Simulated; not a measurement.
The system is MoPt3.

```
Pt Mo
1.0
     2.79287    0.00000    0.00000
     0.00000    4.56468    0.00000
     0.00000    0.00000    4.89781
Pt Mo
3 1
Direct
  0.00000 0.50000 0.84710
  0.50000 0.00000 0.65647
  0.50000 0.50000 0.33798
  0.00000 0.00000 0.15846
```

The cell comes from a database or a generator and needn't be the stable form of this composition.

Program: an electronic-structure code. Alike in all runs: task band structure; potentials or basis all-electron LAPW, scalar-relativistic; no spin polarisation; cell as given; k mesh 9 × 6 × 6; smearing fermi-dirac 0.05 eV; basis error allowed 0.002 eV/atom.

Problem. Order these runs on this cell by their pressure, lowest first.
A. level r2SCAN; cutoff (eV) 253
B. level PBEsol; cutoff (eV) 253
C. level LDA; cutoff (eV) 252

Solution. C (-15.7 GPa), B (-10.8 GPa), A (-6.4 GPa).

Timing: 3 timed runs behind this (inputs of 4 atoms) took 4.3 to 4.9 min of wall time each, on 2 threads of Arm Neoverse V2. The hosts were shared, and the program was a development build.
